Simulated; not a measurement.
This input for Mg2Si was spoiled on purpose:

```yaml
crystal:
  lattice:
    - [0.0, 3.1690589403, 3.1690589403]
    - [3.1690589403, 0.0, 3.1690589403]
    - [3.1690589403, 3.1690589403, 0.0]
  atoms:
    - { symbol: Mg, position: [0.25, 0.25, 0.25] }
    - { symbol: Mg, position: [0.75, 0.75, 0.75] }
    - { symbol: Si, position: [0.0, 0.0, 0.0] }
basis:
  ecutwfc: 500
  ecutrho_ratio: 4
kpoints:
  mp_grid: { grid: [10, 10, 10] }
hamiltonian:
  xc: PBE-sol
scf:
  occupations: { method: gaussian, width: 0.05 }
  max_iter: 80
output:
  forces: true
  stress: true
```

Launched as:
```sh
dft run input.yaml --threads 4 --pin off --max-ram 7168MiB --backend cpu --events-out ev --progress --plain --runs-dir out
```

**Question.** What is wrong with it?

**Answer.** An unknown functional. Against the sound input: hamiltonian.xc: "r2scan" → "PBE-sol" (the cap on iterations is only a precaution).

What the program printed:

```
Error: YAML parse error: error: line 16 column 7: hamiltonian.xc: unknown variant `PBE-sol`, expected one of `lda`, `lda-pw`, `pw92`, `pbe`, `pbesol`, `rpbe`, `revpbe`, `blyp`, `pbe0`, `revpbe0`, `b3lyp`, `b3lyp5`, `hse06`, `wpbeh`, `hiss`, `lc_wpbe`, `cam_b3lyp`, `hf`, `r2scan`, `r2scanh`, `r2scan0`, `r2scan50`
  --> <input>:16:7
   |
```

The input was refused before any iteration. Cost: 0.02 s on 4 threads of Arm Neoverse V1, on a shared host, peak memory 0.022 GiB. The run before the change (r²SCAN, 500 eV, 10×10×10 mesh) gave:

```tsv
run	P (GPa)	gap on the mesh (eV)	cell moment (μB)	largest force component (eV/Å)
sound	0.0	0.45	–	0.000
```

The chain of runs began from a cell as deposited in COD, expanded in volume.
